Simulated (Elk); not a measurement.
# SrCd (Pm-3m): momentum density and Compton profiles

Computed with PBEsol, all-electron APW+lo in Elk 11.2.3 with local patches, scalar-relativistic; not a measurement.

The folder already holds the converged ground state.

The species files are Elk's own with the sphere radii set to Sr 2.6, Cd 2.6 bohr, and with local orbitals added for empty shells (Sr d).

Command:

```sh
OMP_NUM_THREADS=1 elk
```

elk.in:

```
tasks
  1
  170

xctype
  22

rgkmax
  7.5

gmaxvr
  14.0

lmaxapw
  9

lmaxo
  7

lmaxi
  2

nrmtscf
  1.5

lradstp
  4

nempty
  4

epspot
  1e-06

epsengy
  0.0001

maxscl
  1

swidth
  0.001

lorbcnd
  .true.

nxlo
  3

hkmax
  8

sppath
  './'

avec
  7.56457367688 0.00000000000 0.00000000000
  0.00000000000 7.56457367688 0.00000000000
  0.00000000000 0.00000000000 7.56457367688

atoms
  2
  'Sr.in'
  1
  0.500000000000 0.500000000000 0.500000000000   0.000 0.000 0.000
  'Cd.in'
  1
  0.000000000000 0.000000000000 0.000000000000   0.000 0.000 0.000

ngridk
  8 8 8
```

Each profile then takes a call of task 171 with its own line, for the last one:

```
tasks
  171

hkmax
  8

plot1d
  2 17
  0.0 0.0 0.0
  2.7803786997 2.7803786997 2.7803786997
```

Output:

```
| Elk code version 11.2.3 |

All units are atomic (Hartree, Bohr, etc.)

| Ground-state run resuming from STATE.OUT |

Lattice vectors :
   7.564573677       0.000000000       0.000000000
   0.000000000       7.564573677       0.000000000
   0.000000000       0.000000000       7.564573677

Reciprocal lattice vectors :
  0.8306066641       0.000000000       0.000000000
   0.000000000      0.8306066641       0.000000000
   0.000000000       0.000000000      0.8306066641

Unit cell volume      :    432.8658968
Brillouin zone volume :   0.5730417094

Muffin-tin inner radius fraction :   0.1000000000E-01

Nuclei treated as point charges

Species : 1 (Sr)
 parameters loaded from : Sr.in
 name : strontium
 nuclear charge    :   -38.00000000
 electronic charge :    38.00000000
 atomic mass :    159721.4892
 muffin-tin radius :    2.600000000
 number of radial points in muffin-tin :    897
 inner part over the whole radius :   0.9487765525E-02
 number on inner part of muffin-tin    :    641
 approximate nuclear radius :   0.8067967193E-04
 number of mesh points to nuclear radius :    326
 atomic positions (lattice), magnetic fields (Cartesian) :
  1 :   0.00000000  0.00000000  0.00000000    0.00000000  0.00000000  0.00000000

Species : 2 (Cd)
 parameters loaded from : Cd.in
 name : cadmium
 nuclear charge    :   -48.00000000
 electronic charge :    48.00000000
 atomic mass :    204912.7176
 muffin-tin radius :    2.600000000
 number of radial points in muffin-tin :    897
 inner part over the whole radius :   0.9874228195E-02
 number on inner part of muffin-tin    :    645
 approximate nuclear radius :   0.8708852602E-04
 number of mesh points to nuclear radius :    335
 atomic positions (lattice), magnetic fields (Cartesian) :
  1 :   0.50000000  0.50000000  0.50000000    0.00000000  0.00000000  0.00000000

Total number of atoms per unit cell :    2
Total muffin-tin volume :    147.2443533
 ratio of muffin-tin to unit cell volume :   0.3401615936

Spin treatment :
 spin-unpolarised

Number of Bravais lattice symmetries :   48
Number of crystal symmetries         :   48
Crystal has inversion symmetry
Real symmetric eigensolver will be used

k-point grid :      8     8     8
k-point offset :    0.000000000       0.000000000       0.000000000
k-point set is reduced with full crystal symmetry group
Total number of k-points :       35

Muffin-tin radius times maximum |G+k| :    7.500000000
 using average radius
Maximum |G+k| for APW functions       :    2.884615385
Maximum (1/2)|G+k|²                   :    4.160502959
Maximum |G| for potential and density :    14.00000000
Constant for pseudocharge density :    9
 order of it for each species :   16  16
 order of it for pair densities of each species (exact exchange by exxq0 0: 17) :   11  11
Radial integration step length :    4

G-vector grid sizes :     35    35    35
Number of G-vectors :    20005

Maximum angular momentum used for
 APW functions            :    9
 outer part of muffin-tin :    7
 inner part of muffin-tin :    2

Total nuclear charge    :   -86.00000000
Total core charge       :    58.00000000
Total valence charge    :    28.00000000
Total excess charge     :    0.000000000
Total electronic charge :    86.00000000

Effective Wigner radius, rₛ :    1.063135867

Number of empty states         :      8
Total number of valence states :     23
Total number of core states    :     58

Conduction state local-orbitals added automatically
Third-order local-orbitals added for an l without core states : F
Total number of local-orbitals :    212

Exchange-correlation functional :     22     0     0
 PBEsol, Phys. Rev. Lett. 100, 136406 (2008)
 gradient requirement :    1
 generalised gradient approximation (GGA)

Smearing type :    3
 Fermi-Dirac
Smearing width :   0.1000000000E-02
Effective electronic temperature (K) :    315.7750248

Mixing type :    3
 Broyden mixing, J. Phys. A: Math. Gen. 17, L317 (1984)

Potential read in from STATE.OUT

| Self-consistent loop started |

| Loop number : 1 |

Reached self-consistent loops maximum

Energies :
 Fermi                       :     0.17619930344979
 sum of occupied eigenvalues :     -5233.4337985207
 electron kinetic            :      9136.9118274461
 core electron kinetic       :      8904.0064201534
 Coulomb                     :     -17652.905720506
 Coulomb potential           :     -14034.747072808
 nuclear-nuclear             :     -896.26024882630
 electron-nuclear            :     -19495.738962879
 Hartree                     :      2739.0934911993
 Madelung                    :     -10635.532184102
 xc potential                :     -335.59855315883
 exchange                    :     -250.33816825005
 correlation                 :     -5.0598034607604
 electron entropic           :    -0.17910091970356E-03
 total energy                :     -8771.3920438714

Density of states at Fermi energy :    57.11749976
 (states/Hartree/unit cell)

Estimated indirect band gap :   0.1774180398E-02
 from k-point 7 to k-point 23
Estimated direct band gap   :   0.1803213855E-01
 at k-point 23

Charges :
 core                        :    58.00000000
 valence                     :    28.00000000
 interstitial                :    3.400486809
 muffin-tins (core leakage)
  species : 1 (Sr)
   atom 1                    :    35.96426723     (  0.2760857711E-04)
  species : 2 (Cd)
   atom 1                    :    46.63524596     (  0.2411726692E-03)
 total in muffin-tins        :    82.59951319
 total calculated charge     :    85.99968922
 total charge                :    86.00000000
 error                       :   0.3107817606E-03

| Self-consistent loop stopped |

Warning : core states of species 2 leak from the muffin-tin :   0.2411726692E-03
```

The tasks finished; they iterate nothing. With maxscl 1, task 1 only solves the bands in the stored potential.

**Compton profiles**

Directional Compton profiles J(p) of the electrons in bands (cores left out) of a crystal in the impulse approximation, Kohn-Sham momentum density, no correlation correction, a cell; Cartesian axes as in the input.

| Quantity | Value |
| --- | --- |
| Directions | 100, 110, 111 |

```tsv
momentum (bohr⁻¹)	profile first (bohr)	second less first (bohr)	third less first (bohr)
0	10.78	0.332	0.28
0.25	10.35	-0.119	0.039
0.5	8.855	-0.322	-0.657
0.75	6.301	0.192	0.235
1	5.202	-0.002	0.01
1.25	4.159	-0.009	0.04
1.5	3.209	0.013	-0.034
1.75	2.476	0.005	-0.01
2	1.908	-0.014	0
2.25	1.42	0.005	0.017
2.5	1.054	0.008	0.003
2.75	0.7938	-0.003	-0.001
3	0.5937	-0.008	-0.008
3.25	0.4337	0.004	0.001
3.5	0.3245	0	0
3.75	0.2438	-0.001	0
4	0.1834	0.001	0
```

Caveats: this read-out of Elk was held against a second program or published values on a few crystals only; momentum cutoff trims the tails of tight shells; anisotropy of a metal carries mesh noise.

Time and hardware: 3.1 min on 1 thread of Arm Neoverse N1, with other jobs on the host, peak memory 0.09 GiB.
